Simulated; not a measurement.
Computed properties of Ga₃Ni₂

```xyz
5
Lattice="4.0500 0.0000 0.0000 -2.0250 3.5074 0.0000 0.0000 0.0000 4.8900" Properties=species:S:1:pos:R:3 pbc="T T T"
Ga    0.0000    0.0000    0.0000
Ga    0.0000    2.3383    3.0562
Ga    2.0250    1.1691    1.8337
Ni    0.0000    2.3383    0.6748
Ni    2.0250    1.1691    4.2152
```

Atom numbers follow the list: Ga1, Ga2, Ga3, Ni4, Ni5.

The cell is COD entry 7221118, as deposited and not checked against the literature; nothing was relaxed. It is an old determination, and later ones may differ.

All numbers are computed: DFT, PBE, all-electron LAPW, scalar-relativistic; DFT, PBE, PAW with the program's default frozen-core files, scalar-relativistic.

For LAPW: a Γ-centred 9×9×6 k mesh, Fermi–Dirac smearing of 0.05 eV, basis error target 0.5 meV/atom, spin-polarised from start moments Ni4 1.5, Ni5 1.5 μB (the moments died away, and the run ended non-magnetic). PAW takes a cutoff of 420 eV at this cell. The runs share mesh, smearing and spin set-up. Values come from LAPW unless marked.

```
Stress xx, yy, zz (compression positive)                                                                               : 2.51, 2.51, 3.18 GPa
Largest force                                                                                                          : 0.779 eV/Å on Ga2
Löwdin charges (with 0.26 e of the cell spilling out of the atomic basis, so their sizes and signs hang on that basis) : Ga1 -0.43, Ga2 -0.32, Ni4 0.67 e
Band gap                                                                                                               : none: bands cross the Fermi level, a metal
Volume per atom                                                                                                        : 13.89 Å³
```

Question: Give the computed value. Pressure at this cell.

Answer: 2.73 GPa.

Question: Predict this quantity. Bader charges (from the PAW run).

Answer: Ga1 +0.32, Ga2 +0.27, Ni4 -0.43 e.

Question: Give the computed value. Density of states at the Fermi level (0.2 eV bin).

Answer: 1.51 states/eV per cell.

Cost: of two timed runs behind this (inputs of 5 atoms), the shorter took 40 s of wall time and the longer 1.9 min, on 2 threads (processor not recorded). The program was a development build.
